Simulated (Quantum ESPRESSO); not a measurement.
**MoPt under changes of volume**

One of the cells (15.605 Å³/atom); the others are scaled copies at fixed shape and fractional positions:

```xyz
2
Lattice="2.8215 0.0000 0.0000 -1.4107 2.4435 0.0000 0.0000 0.0000 4.5271" Properties=species:S:1:pos:R:3 pbc="T T T"
Pt    0.0000    1.6290    2.2635
Mo    1.4107    0.8145    0.0000
```

The cell comes from a database or a generator and needn't be the stable form of this composition.

| Item | Value |
| --- | --- |
| Program | Quantum ESPRESSO 7.5 |
| Functional | LDA |
| Potentials or basis | GBRV 1.5 LDA |
| Cutoff | 612 eV |
| Density cutoff | 4898 eV |
| k mesh | 11 × 11 × 6 |
| Occupations | fermi-dirac, width 0.05 eV |
| Spin | no spin polarisation |

```tsv
volume (Å³/atom)	energy over the lowest point (meV/atom)	pressure (GPa)
14.669	0.00	0.4
14.981	4.49	-5.9
15.293	20.58	-11.5
15.605	46.93	-16.5
15.917	?	?
16.230	125.85	-24.7
16.542	176.38	-28.1
```

**Question.** What does the run at 15.917 Å³/atom give?

**Answer.** Energy over the lowest point 82.41 meV/atom; pressure -20.8 GPa.

Worked out: A Birch-Murnaghan fit of order 3 (a polynomial in V^(-2/3)) to the other rows has its minimum at 14.71 Å³/atom with B0 = V·E''(V) = 311 GPa and B' = 4.8 at fixed shape and positions, which overstates the stiffness. It gives 82.31 meV/atom at 15.917 Å³/atom, against the run's 82.41, and -dE/dV = -20.3 GPa, against -20.8.

Energies are extrapolated to zero smearing.

Run times: 7 timed runs behind this (LDA single point; inputs of 2 atoms) took 6.3 to 8 s of wall time each (median 6.7 s), on 2 MPI ranks of AMD EPYC 9R45 (Zen 5). Launch command: `OMP_NUM_THREADS=1 mpirun -n 2 pw.x -nk 2 -in pw.in > pw.out`. The hosts were shared with other jobs, which can slow a run.
